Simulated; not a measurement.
Theory: DFT, PBE, PAW with the program's default frozen-core files, scalar-relativistic.

Fixed geometries (conventional cell, sites, source; prototypes and MP cells may be hypothetical) and settings:

TiNi: P2_1/m, a = 2.88 Å, b = 4.11 Å, c = 4.67 Å, α = 90.00°, β = 98.10°, γ = 90.00°; Ti 2e (0.439 0.750 0.733), Ni 2e (0.034 0.750 0.170); COD 1523323, reported; 13×9×8 k mesh, smearing 0.03 eV, cell moment 0.0 μB from parallel starts
GdTiGe: P4/nmm, a = 4.07 Å, b = 4.07 Å, c = 7.72 Å, α = 90.00°, β = 90.00°, γ = 90.00°; Gd 2c (0.500 0.000 0.652), Ti 2a (0.000 0.000 0.000), Ge 2c (0.500 0.000 0.237); COD 1522057, reported; 7×7×4 k mesh, smearing 0.08 eV, cell moment 13.9 μB from parallel starts
GdTiSi: P4/nmm, a = 4.05 Å, b = 4.05 Å, c = 7.64 Å, α = 90.00°, β = 90.00°, γ = 90.00°; Gd 2c (0.500 0.000 0.651), Ti 2a (0.000 0.000 0.000), Si 2c (0.500 0.000 0.244); COD 1521559, reported; 8×8×4 k mesh, smearing 0.05 eV, cell moment 13.9 μB from parallel starts
BaTiO3: R3m, a = 5.66 Å, b = 5.66 Å, c = 6.95 Å, α = 90.00°, β = 90.00°, γ = 120.00°; Ba 3a (0.000 0.000 0.000), Ti 3a (0.333 0.667 0.181), O 9b (0.170 0.340 0.322); COD 9014756, reported; 9×9×9 k mesh, smearing 0.05 eV, no spin

Where the f shell is localised, expect the real compound to differ from this run without U.

Semilocal functionals give too small gaps and can close them; gaps under 0.4 eV may also close off the mesh.

No spin–orbit coupling, which matters for the heavy atoms here.

The table gives the Bader charge on Ti.

```
       compound   charge      gap
  TiNi (P2_1/m)        ?     none
GdTiGe (P4/nmm)  +0.74 e     none
GdTiSi (P4/nmm)  +0.74 e     none
   BaTiO3 (R3m)        ?  2.41 eV
```

(1) Give the missing entry: row "BaTiO3 (R3m)", column "charge".

(2) Give the missing entry: row "TiNi (P2_1/m)", column "charge".

## Answers

(1) +2.20 e.

(2) +1.21 e.

Cost: 4 timed runs behind this (inputs of 4 to 6 atoms) took 28 s to 2.1 min of wall time each, on 1 to 2 threads of Arm Neoverse V2 (where recorded). Some hosts were shared, so the times are rough. The program was a development build.
